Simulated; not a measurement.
## Two inputs for RbBiF4

Cell: a Materials Project structure (computed, not necessarily an observed phase), atoms as given.

Space group Fd-3m:1 (No. 227); a = 12.0719 Å.

| site | Wyckoff | site symmetry | x | y | z |
| --- | --- | --- | --- | --- | --- |
| Rb | 16c | .-3m | 0.3750 | 0.3750 | 0.1250 |
| Bi | 16d | .-3m | 0.1250 | 0.3750 | 0.8750 |
| F9 | 48f | 2.mm | 0.2500 | 0.2500 | 0.9626 |
| F16 | 8a | -43m | 0.7500 | 0.7500 | 0.2500 |
| F21 | 8b | -43m | 0.2500 | 0.2500 | 0.7500 |

One atom of each set is listed; the run and its k-mesh use a cell of 24 atoms with edges of 8.54, 8.54, 8.54 Å.

Reference run. All values are calculated (DFT, PBE, plane waves and PAW, scalar-relativistic, 420 eV cutoff, Γ-centred 4×4×4 k-points, Fermi–Dirac smearing 0.02 eV), not measured.

Problem. The input is changed as follows: `kpoints.mp_grid.grid`: [4, 4, 4] → [1, 1, 1]; `crystal.symmetry`: not typed → {detect: false}; `hamiltonian.pseudopotentials`: {kind: paw} → {kind: paw, source: jth}. What happens to V_zz (10²¹ V/m²) and η?

Solution. 

```csv
site,V_zz reference,η reference,V_zz changed,η changed
Rb,-9.51,0.00,-10.22,0.00
Bi,2.33,0.00,-2.63,0.00
F9,8.29,0.05,6.72,0.21
```

The largest change of V_zz is on Bi, from 2.33 to -2.63. In per cent, |V_zz| changes by +7 on Rb, -19 on F (all sites that start above 0.5, bar those whose gradient vanishes or changes sign or whose main axis turns by over 40°). Where |V_zz| stays above 0.1, η moves most on F9, from 0.05 to 0.21. V_zz changes sign on Bi (same axis). Sites with |V_zz| of 0.02 or less aren't listed. The cutoff that the program takes moves with it, from 420 to 1800 eV. The changed run reads another set of PAW files. SCF iterations: 8 and 12. New warnings: radial quadrature taken. In the changed run the k-mesh is coarser than the standard one, so its values aren't converged ones.

On the reference run: Spin–orbit coupling is left out, which by the program's warning shifts gradients at and beside heavy atoms such as Bi by some per cent, and by up to a factor of two.

Time and hardware: of two timed runs behind this (inputs of 24 atoms), the shorter needed 52 s of wall time and the longer 64 s, on one thread of Arm Neoverse V1. Launch command: `dft run input.yaml --threads 1 --pin off --max-ram 3072MiB --backend cpu --events-out ev --progress --plain --runs-dir out`. The hosts were shared with other jobs. The program was a development build.
